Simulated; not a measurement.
Property card for AgSbO3

These are results of an electronic-structure code, DFT PBE, scalar-relativistic, plane waves, PAW, not measurements.

Cutoff 420 eV; k points 12×12×12 on the computed 10-atom cell (Γ-centred); Gaussian smearing, width 0.01 eV; no spin polarisation.

The structure is relaxed at this level of theory with its symmetry kept. Whether it is the stable form of this composition wasn't checked.

Symmetry: R-3, No. 148, trigonal system. The conventional cell has a = 5.424 Å, b = 5.424 Å, c = 17.013 Å, α = 90.00°, β = 90.00°, γ = 120.00°. Ag (site symmetry 3) is surrounded by 6 O at 2.40 to 2.76 Å. Sb (site symmetry 3) has 6 O at 2.02 to 2.04 Å as nearest neighbours. Around O (site symmetry 1) lie 2 Sb at 2.02 to 2.04 Å.

* Volume per atom: 14.45 Å³
* Formation energy from the elements' standard states (uncorrected): -0.951 eV/atom
* Kohn–Sham band gap: 0.08 eV, indirect from (0.062, 0.146, 0.365) to Γ
* Löwdin character of the top 1 eV of the valence band: Ag 4d 66 %, O 2p 31 %
* Löwdin character of the lowest 1 eV of the conduction band: Ag 5s 34 %, O 2p 25 %, Sb 5s 19 %, O 2s 15 %
* Electron masses at the edge by Cartesian direction of the computed cell, whose vectors are (2.712, 1.566, 5.671), (-2.712, 1.566, 5.671), (0.000, -3.132, 5.671) Å (m_e; degenerate bands sorted by energy; no spin-orbit coupling): x: 0.13; y: 0.13; z: 0.22
* Hole masses at the edge by Cartesian direction of the computed cell, whose vectors are (2.712, 1.566, 5.671), (-2.712, 1.566, 5.671), (0.000, -3.132, 5.671) Å (m_e; degenerate bands sorted by energy; no spin-orbit coupling): x: 2.8; y: 3.4; z: 1.2
* Bader charges (e): Ag (2 in the cell) 0.69, Sb (2 in the cell) 2.80, O (6 in the cell) -1.16

Spin-orbit coupling is left out, which matters for the bands of heavy elements.

Cost: 3 runs of about 22 core-minutes in all, on Arm Neoverse V1 (shared hosts).